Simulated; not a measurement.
Runs of the program on CuCl2. The structure is tetragonal, space group I4/mmm (No. 139). Conventional cell: a = 4.510 Å, b = 4.510 Å, c = 13.720 Å, α = 90.00°, β = 90.00°, γ = 90.00°. Cu (site symmetry 4/mmm) has 4 Cl at 2.25 Å as nearest neighbours. Cl (site symmetry mmm) is surrounded by 2 Cu at 2.25 Å. Measurements of this composition are mostly on another form, of space group No. 12.

```tsv
level	cutoff (eV)	gap on the mesh (eV)	pressure (GPa)
LDA	420	none	-1.9
r2SCAN	500	none	(a)
PBE	420	none	0.3
revPBE	420	none	1.0
BLYP	420	none	1.5
PBEsol	420	none	-0.9
RPBE	420	none	(b)
```

Alike in all rows: task band structure; potentials or basis built-in PAW; no spin polarisation; cell as given; k mesh 8 × 8 × 8; smearing fermi-dirac 0.05 eV.

Task: Estimate the missing entries.

Result: (a) -0.3; (b) 1.2.

Caveats: an odd number of electrons without spin polarisation forces a metal; a magnetic or distorted state may lie lower; the run has no spin polarisation; semilocal functionals often make such compounds metallic where correlation or magnetic order opens a gap, which also shifts bond lengths; the PAW data sets come from PBE, with cores solved anew for the run's functional, which leaves a small shift of forces and pressure (some runs).

A gap of «none» marks a metal or a gap under the smearing width.

Wall-clock times with 3 atoms in the input: LDA band structure, 9.4 s; PBEsol band structure, 9.4 s; PBE band structure, 9.6 s; revPBE band structure, 9.8 s; BLYP band structure, 10 s; RPBE band structure, 13 s; r2SCAN band structure, 24 s. They ran on 2 threads of Arm Neoverse V2. This isn't a like-for-like benchmark. The hosts were shared, and the program was a development build.
